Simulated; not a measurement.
# MgNi3C (Pm-3m): notebook

The runs below take MgNi3C through band structure, with RPBE, revPBE.

Program: an electronic-structure code. These are calculated values, not measurements. Logs are shortened: lines on timing, memory, paths and dates and some standing lists are left out, and cuts for length are marked.

## 1. The crystal as given

The structure is cubic, space group Pm-3m (No. 221). Conventional cell: a = 3.809 Å, b = 3.809 Å, c = 3.809 Å, α = 90.00°, β = 90.00°, γ = 90.00°. Around Ni (site symmetry 4/mmm) lie 2 C at 1.90 Å. Around Mg (site symmetry m-3m) lie 12 Ni at 2.69 Å. C (site symmetry m-3m) has 6 Ni at 1.90 Å as nearest neighbours.

## 2. Band structure, RPBE, collinear spin, ferromagnetic start

File input.yaml:

```yaml
crystal:
  lattice:
    - [3.8089, 0.0, 0.0]
    - [0.0, 3.8089, 0.0]
    - [0.0, 0.0, 3.8089]
  atoms:
    - { symbol: Ni, position: [0.5, 0.5, 0.0], spin: 1.0 }
    - { symbol: Ni, position: [0.5, 0.0, 0.5], spin: 1.0 }
    - { symbol: Ni, position: [0.0, 0.5, 0.5], spin: 1.0 }
    - { symbol: Mg, position: [0.0, 0.0, 0.0] }
    - { symbol: C, position: [0.5, 0.5, 0.5] }
hamiltonian:
  xc: rpbe
  pseudopotentials: { kind: paw }
magnetization:
  spin_polarized: true
kpoints:
  mp_grid: { grid: [7, 7, 7] }
  band_path:
    path:
      - [[0.0, 0.0, 0.0], [0.0, 0.5, 0.0], [0.5, 0.5, 0.0], [0.0, 0.0, 0.0], [0.5, 0.5, 0.5], [0.0, 0.5, 0.0]]
      - [[0.5, 0.5, 0.0], [0.5, 0.5, 0.5]]
    npoints: 14
scf:
  occupations: { method: fermi_dirac, width: 0.05 }
  n_extra_bands: 12
output:
  forces: true
  stress: true
  eigenvalues: true
  fatbands: true
```

Potentials or basis: built-in PAW.

Launch:

```
> dft run input.yaml --threads 2 --pin off --max-ram 5632MiB --backend cpu --events-out ev --progress --plain --runs-dir out
```

Log:

```text
Warning: RAYON_NUM_THREADS=2 ignored (pool sized by the plan → 2); use --threads N
scf.n_extra_bands = 12 over 34 filled bands (N_el = 68.0): the run solves 46 bands
Engine: dft, x86_64-unknown-linux-gnu
Pseudopotentials: kind: paw
Pseudopotential: Ni, paw, valence charge 18, recommended cutoff 420 eV (normal), Ni.paw
Pseudopotential: Mg, paw, valence charge 10, recommended cutoff 420 eV (normal), Mg.paw
Pseudopotential: C, paw, valence charge 4, recommended cutoff 420 eV (normal), C.paw
Functional definition: RPBE
  parameter kappa = 0.804
  parameter beta = 0.06672455060314922
  exchange = rpbe_x(kappa = kappa, mu = beta*pi^2/3)
  correlation = pbe_c(beta = beta)
Crystal: 5 atoms, lattice volume = 55.258 Å³
Basis set: ecut = 420 eV, 1045 PW (Γ), exchange–correlation on 54×54×54 points (8 copies of the dense FFT grid, shifted against one another)
Bands: 46, of which v1, the nominal top of the filled ones, is band 34 counted from 1 (33 counted from 0)
Symmetry: 48 space group operations
Space group: Pm-3m (ITA 221), of the structure as read, at distance tolerance 3.8e-5 Å
Magnetic group: BNS 221.92 (UNI 1594), of the structure as read, at distance tolerance 3.8e-5 Å
k-points: 20 of 343
Non-local potential: Ni, projectors of the file, l = 0: 3, l = 1: 2, l = 2: 3, l = 3: 1
Non-local potential: Mg, projectors of the file, l = 0: 3, l = 1: 2, l = 2: 1
Non-local potential: C, projectors of the file, l = 0: 2, l = 1: 2, l = 2: 1
PAW form: soft (Blöchl's): semilocal exchange-correlation on the pseudo side does not see the compensation charge
PAW frozen core: Ni, regenerated for the run's functional, and the local potential with it (the file was generated under x = pbe(κ = 0.804, μ = 0.2195149727645171), c = pbe(β = 0.06672455060314922))
PAW frozen core: Mg, regenerated for the run's functional, and the local potential with it (the file was generated under x = pbe(κ = 0.804, μ = 0.2195149727645171), c = pbe(β = 0.06672455060314922))
[... 28 lines left out ...]
NSCF: frozen V_eff on 86 k-points
SCF converged after 14 iterations
Magnetization: -0.0000 μB (34.0000 up, 34.0000 down)
Absolute magnetization: 0.0000 μB (∫|ρ↑−ρ↓|, with the PAW one-centre terms)
Spin contamination: 0.0000 ħ² per cell (⟨S²⟩ above its minimum at these occupations)
Per-site moments (μB) at R_I (Å): [(-6.423265911622206e-6, 0.7855856250000001), (-6.42326591216993e-6, 0.7855856250000001), (-6.423265911784552e-6, 0.7855856250000001), (2.0899856890753902e-7, 1.1109858452803443), (-1.5002708702278095e-7, 0.7855856250000001)]
Free energy (F): -19713.631374 eV
Harris-Foulkes:  -19713.631374 eV  (|F-HF|=2.51e-8)
Internal energy: -19713.594874 eV  (E = F + TS)
E sigma→0 (E₀):  -19713.613124 eV
Entropy (-TS):   -0.036499 eV (-7.300 meV/atom)
Fermi energy:    14.667148 eV
--- Per-component energies (eV) ---
  E_band       = -1286.921290
  E_kinetic    = 1015.638636
  E_local      = -13226.575606  (includes V_loc(G=0)·N_el)
  E_nonlocal   = 2032.112924
  E_hartree    = 5467.168267
  E_xc         = -333.023579
  E_vxc        = -426.628223  (∫ρ·V_xc dr)
  E_paw        = -5304.149747  (= ΣΔE_a)
  E_vpaw       = -1615.785209  (= ΣTr[D̂ρ^β])
  E_aug_tail   = 0.001897  (compensation charges beyond the density's cutoff)
  E_ewald      = -9364.594273
  E_core_change = -0.173393  (= ΣΔE_core)
  E_smearing   = -0.036499  (= −TS)
  E_closure    = -0.000000  (closes the sum)
  Σ components = -19713.631374   (vs F -19713.631374, Δ=0.00e0)
--- Forces (eV/Å), atoms counted from 1 ---
  atom   1  Ni     0.00000000     0.00000000     0.00000000
  atom   2  Ni    -0.00000000    -0.00000000    -0.00000000
  atom   3  Ni     0.00000000     0.00000000    -0.00000000
  atom   4  Mg    -0.00000000    -0.00000000    -0.00000000
  atom   5  C      0.00000000     0.00000000     0.00000000
  max |Σ_I F_I| component: 6.56e-29 eV/Å
--- Stress (GPa, compression-positive) ---
        5.806641      -0.000000      -0.000000
        0.000000       5.806641       0.000000
        0.000000       0.000000       5.806641
  P = ⅓ Tr σ = 5.8066 GPa (58.066 kbar)
--- Band table (eV; the first three rows and the last of 40) ---
  k-point 0 ↑: bands = ["-88.7484", "-88.7366", "-88.7366", "-60.5753", "-49.4966", "-49.4966", "-49.4966", "-48.8626", "-48.8626", "-48.8626", "-48.8554", "-48.8554", "-48.8554", "-27.1439", "-27.1439", "-27.1439", "1.0720", "8.3934", "11.2320", "11.2320", "11.2320", "11.3298", "11.3298", "11.3298", "11.6227", "11.6227", "13.0224", "13.0224", "13.2916", "13.2916", "13.2916", "13.9340", "13.9340", "13.9340", "14.1948", "17.8741", "19.6769", "19.6769", "19.9579", "19.9579", "19.9579", "26.3694", "26.3694", "26.3694", "28.1594", "28.1594"]
  k-point 1 ↑: bands = ["-88.7479", "-88.7371", "-88.7366", "-60.5753", "-49.4965", "-49.4965", "-49.4963", "-48.8630", "-48.8624", "-48.8624", "-48.8559", "-48.8559", "-48.8555", "-27.1444", "-27.1439", "-27.1439", "1.1964", "8.4477", "10.4453", "10.8474", "10.8474", "11.3636", "11.6421", "11.6421", "11.6595", "11.7460", "13.0234", "13.2332", "13.2551", "13.3021", "13.3021", "13.9341", "14.0685", "14.0685", "14.1263", "18.0209", "18.9092", "19.7545", "20.0532", "20.0532", "21.2600", "25.1629", "25.1803", "25.1803", "28.2409", "29.4470"]
  k-point 2 ↑: bands = ["-88.7465", "-88.7385", "-88.7366", "-60.5753", "-49.4961", "-49.4961", "-49.4955", "-48.8639", "-48.8615", "-48.8615", "-48.8570", "-48.8570", "-48.8557", "-27.1455", "-27.1439", "-27.1439", "1.5103", "8.2131", "9.8091", "10.4879", "10.4879", "11.4449", "11.4562", "11.8321", "11.8321", "12.0722", "13.0190", "13.1676", "13.1771", "13.3025", "13.3025", "13.9327", "13.9345", "14.4260", "14.4260", "18.1142", "18.6395", "20.0061", "20.2463", "20.2463", "23.2535", "23.3576", "23.8425", "23.8425", "28.4737", "30.1430"]
  k-point 19 ↓: bands = ["-88.7409", "-88.7404", "-88.7404", "-60.5751", "-49.5519", "-49.4661", "-49.4661", "-48.8856", "-48.8853", "-48.8853", "-48.8351", "-48.8351", "-48.8348", "-27.1457", "-27.1456", "-27.1456", "3.3330", "7.8185", "7.8185", "7.8681", "10.8652", "12.1011", "12.2703", "12.2703", "12.5728", "12.5728", "12.6527", "13.1239", "13.1239", "13.3293", "13.6337", "13.6337", "13.9926", "14.4272", "14.4272", "16.0121", "16.0121", "16.3183", "19.6222", "23.5610", "23.9174", "23.9174", "28.0534", "30.9044", "30.9044", "31.9064"]
```

Run time: 10 s. Hardware: 2 threads of Intel Xeon Platinum 8488C (Sapphire Rapids), shared host; peak memory 0.51 GiB.

What came out:

* Free energy: -19713.6314 eV
* Pressure: 5.8 GPa
* Band gap on the k mesh: none (metal or under the smearing width)
* Net moment: 0.00 μB per cell
* Absolute moment: 0.00 μB per cell

Levels at the corners of the path, in eV from the Fermi level:
Spin up:
| point | band 32 | band 33 | band 34 | band 35 | band 36 | band 37 | band 38 | band 39 |
| --- | --- | --- | --- | --- | --- | --- | --- | --- |
| Γ | -0.73 | -0.73 | -0.73 | -0.47 | 3.21 | 5.01 | 5.01 | 5.29 |
| X | -1.00 | -0.73 | 0.14 | 0.14 | 3.33 | 4.09 | 5.69 | 5.69 |
| M | -1.02 | -0.42 | -0.11 | -0.11 | 1.25 | 4.62 | 5.55 | 5.55 |
| Γ | -0.73 | -0.73 | -0.73 | -0.47 | 3.21 | 5.01 | 5.01 | 5.29 |
| R | -1.06 | -0.68 | -0.68 | -0.68 | 1.18 | 1.18 | 1.18 | 4.60 |
| X | -1.00 | -0.73 | 0.14 | 0.14 | 3.33 | 4.09 | 5.69 | 5.69 |
| M | -1.02 | -0.42 | -0.11 | -0.11 | 1.25 | 4.62 | 5.55 | 5.55 |
| R | -1.06 | -0.68 | -0.68 | -0.68 | 1.18 | 1.18 | 1.18 | 4.60 |
Spin down:
```csv
point,band 32,band 33,band 34,band 35,band 36,band 37,band 38,band 39
Γ,-0.73,-0.73,-0.73,-0.47,3.21,5.01,5.01,5.29
X,-1.01,-0.73,0.14,0.14,3.33,4.09,5.69,5.69
M,-1.02,-0.42,-0.11,-0.11,1.25,4.62,5.55,5.55
Γ,-0.73,-0.73,-0.73,-0.47,3.21,5.01,5.01,5.29
R,-1.06,-0.68,-0.68,-0.68,1.18,1.18,1.18,4.60
X,-1.01,-0.73,0.14,0.14,3.33,4.09,5.69,5.69
M,-1.02,-0.42,-0.11,-0.11,1.25,4.62,5.55,5.55
R,-1.06,-0.68,-0.68,-0.68,1.18,1.18,1.18,4.60
```

Caveat: the PAW data sets come from PBE, with cores solved anew for the run's functional, which leaves a small shift of forces and pressure; the starting moments weren't kept.

## 3. Band structure, revPBE, collinear spin, ferromagnetic start

Changes to input.yaml since step 2:

```diff
@@ -12,3 +12,3 @@
 hamiltonian:
-  xc: rpbe
+  xc: revpbe
   pseudopotentials: { kind: paw }
```

Potentials or basis: built-in PAW.

Launch:

```
> dft run input.yaml --threads 2 --pin off --max-ram 5632MiB --backend cpu --events-out ev --progress --plain --runs-dir out
```

Wall time 11 s (2 threads of Intel Xeon Platinum 8488C (Sapphire Rapids), shared host); peak memory 0.5 GiB.

It converged, with:

```yaml
Free_energy: -19708.2086 eV
Pressure: 4.7 GPa
Band_gap_on_the_k_mesh: none (metal or under the smearing width)
Net_moment: 0.00 μB per cell
Absolute_moment: 0.00 μB per cell
```

Levels at the corners of the path, in eV from the Fermi level:
Spin up:
```
point  band 33  band 34  band 35  band 36  band 37  band 38
    Γ    -0.73    -0.73    -0.47     3.21     5.01     5.01
    X    -0.73     0.14     0.14     3.33     4.09     5.69
    M    -0.42    -0.11    -0.11     1.25     4.62     5.55
    Γ    -0.73    -0.73    -0.47     3.21     5.01     5.01
    R    -0.68    -0.68    -0.68     1.18     1.18     1.18
    X    -0.73     0.14     0.14     3.33     4.09     5.69
    M    -0.42    -0.11    -0.11     1.25     4.62     5.55
    R    -0.68    -0.68    -0.68     1.18     1.18     1.18
```
Spin down:
```
point  band 33  band 34  band 35  band 36  band 37  band 38
    Γ    -0.73    -0.73    -0.47     3.21     5.01     5.01
    X    -0.73     0.14     0.14     3.33     4.09     5.69
    M    -0.42    -0.11    -0.11     1.25     4.62     5.55
    Γ    -0.73    -0.73    -0.47     3.21     5.01     5.01
    R    -0.68    -0.68    -0.68     1.18     1.18     1.18
    X    -0.73     0.14     0.14     3.33     4.09     5.69
    M    -0.42    -0.11    -0.11     1.25     4.62     5.55
    R    -0.68    -0.68    -0.68     1.18     1.18     1.18
```

Caveat: the PAW data sets come from PBE, with cores solved anew for the run's functional, which leaves a small shift of forces and pressure; the starting moments weren't kept.
